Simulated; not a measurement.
Density of states of AgBiS2 (R-3m, a = 4.048 Å, b = 4.048 Å, c = 19.095 Å, α = 90.00°, β = 90.00°, γ = 120.00°), in states per eV and primitive cell, averaged over bins of 0.5 eV. The calculation used DFT PBE, scalar-relativistic, plane waves, PAW.

Cutoff 420 eV; k points 12×12×12 on the computed 4-atom cell (Γ-centred); Gaussian smearing, width 0.02 eV; no spin polarisation.

The cell is relaxed at this level. The states (both spins) are summed by tetrahedra on a 18×18×18 mesh at the self-consistent density. Energies are bin centres; the table starts no lower than −8 eV and ends at 6 eV, or lower where the solved bands end.

The gap is 0.49 eV at this level, with the zero inside it.

| E − E_F (eV) | total | S 3p | Ag 4d | Bi 6p | Ag 5s |
| --- | --- | --- | --- | --- | --- |
| -5.60 | 1.89 | 1.03 | 0.18 | 0.55 | 0.09 |
| -5.10 | 2.86 | 1.49 | 0.56 | 0.64 | 0.11 |
| -4.60 | 5.04 | 2.20 | 2.02 | 0.61 | 0.14 |
| -4.10 | 5.38 | 1.78 | 3.12 | 0.20 | 0.13 |
| -3.60 | 6.13 | 1.46 | 4.30 | 0.19 | 0.05 |
| -3.10 | 7.86 | 1.76 | 5.47 | 0.35 | 0.14 |
| -2.60 | 4.07 | 1.97 | 1.52 | 0.39 | 0.06 |
| -2.10 | 3.44 | 2.03 | 0.85 | 0.33 | 0.05 |
| -1.60 | 2.81 | 1.66 | 0.68 | 0.26 | 0.04 |
| -1.10 | 3.01 | 1.92 | 0.68 | 0.18 | 0.03 |
| -0.60 | 1.45 | 0.98 | 0.27 | 0.05 | 0.01 |
| -0.10 | 0.06 | 0.04 | 0.01 | 0.00 | 0.00 |
| 0.40 | 0.09 | 0.01 | 0.00 | 0.05 | 0.01 |
| 0.90 | 1.12 | 0.17 | 0.01 | 0.59 | 0.18 |
| 1.40 | 2.37 | 0.51 | 0.03 | 1.20 | 0.33 |
| 1.90 | 2.03 | 0.51 | 0.02 | 1.12 | 0.16 |
| 2.40 | 3.18 | 0.95 | 0.05 | 1.76 | 0.10 |
| 2.90 | 2.74 | 0.97 | 0.05 | 1.42 | 0.07 |
| 3.40 | 0.47 | 0.18 | 0.01 | 0.24 | 0.01 |
| 3.90 | 0.17 | 0.04 | 0.00 | 0.01 | 0.09 |
| 4.40 | 2.15 | 0.39 | 0.01 | 0.17 | 0.62 |
| 4.90 | 3.12 | 0.51 | 0.01 | 0.26 | 0.70 |
| 5.40 | 2.18 | 0.25 | 0.00 | 0.14 | 0.30 |

The columns after the total are the main Löwdin projections on the occupied valence shells of the potentials; 2 others are left out. The rest of the total lies in those, in shells that are empty in the free atom, which aren't projected, and between the atoms.

Spin-orbit coupling is left out, which matters for the bands of heavy elements.

Whether AgBiS2 exists in this form wasn't checked.

Cost: 1 run of about 1.9 core-minutes, on Arm Neoverse V1 (shared hosts).